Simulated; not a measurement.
PRu:

```
Ru P
1.0
     5.53339    0.00000    0.00000
     0.00000    3.18493    0.00000
     0.00000    0.00000    6.13126
Ru P
4 4
Cartesian
  0.0771 2.3887 1.2699
  5.4562 0.7962 4.8613
  2.8438 2.3887 1.7957
  2.6896 0.7962 4.3356
  4.4836 2.3887 3.4694
  1.0497 0.7962 2.6619
  1.7169 2.3887 5.7275
  3.8164 0.7962 0.4038
```

The cell is a database's computed one.

* Program: an electronic-structure code
* Task: relaxation of cell and atoms
* Functional: LDA
* Potentials or basis: built-in PAW
* Cutoff: 420 eV (not typed: the program's choice for these potentials)
* k mesh: 5 × 8 × 5
* Occupations: fermi-dirac, width 0.05 eV
* Spin: no spin polarisation

At the start: volume 13.51 Å³/atom.

Where does the relaxation end?

It ends after 8 steps and the volume is 12.95 Å³/atom (-4.1 %); space group Pnma (No. 62, to 0.05 Å).

Step by step:
```csv
step,energy change (eV),largest force (eV/Å),volume (Å³)
1,0.0000,0.1063,108.05
2,-0.1200,0.1699,103.20
3,-0.1293,0.1905,103.67
4,-0.1334,0.1154,103.75
5,-0.1379,0.0618,103.69
6,-0.1396,0.0553,103.56
7,-0.1402,0.0081,103.57
8,-0.1391,0.0080,103.57
```

Final structure:
```
Ru P
1.0
     5.46759    0.00000    0.00000
     0.00000    3.09526    0.00000
     0.00000    0.00000    6.11994
Ru P
4 4
Direct
  0.00412 0.75000 0.20508
  0.99588 0.25000 0.79492
  0.50412 0.75000 0.29492
  0.49588 0.25000 0.70508
  0.80923 0.75000 0.56332
  0.19077 0.25000 0.43668
  0.30923 0.75000 0.93668
  0.69077 0.25000 0.06332
```

Caveat: the plane-wave basis is chosen anew once the cell has moved, so the energies of steps on either side of that aren't comparable; the PAW data sets come from PBE, with cores solved anew for the run's functional, which leaves a small shift of forces and pressure.

Run time: the LDA cell relaxation behind this (8 atoms in its input) needed 9.6 s of wall time on 4 threads of AMD EPYC 9R45 (Zen 5), with a peak memory of 0.63 GiB. The command was `dft run input.yaml --threads 4 --pin off --max-ram 11264MiB --backend cpu --events-out ev --progress --plain --runs-dir out`. The host was shared, so the time is rough. The program was a development build.
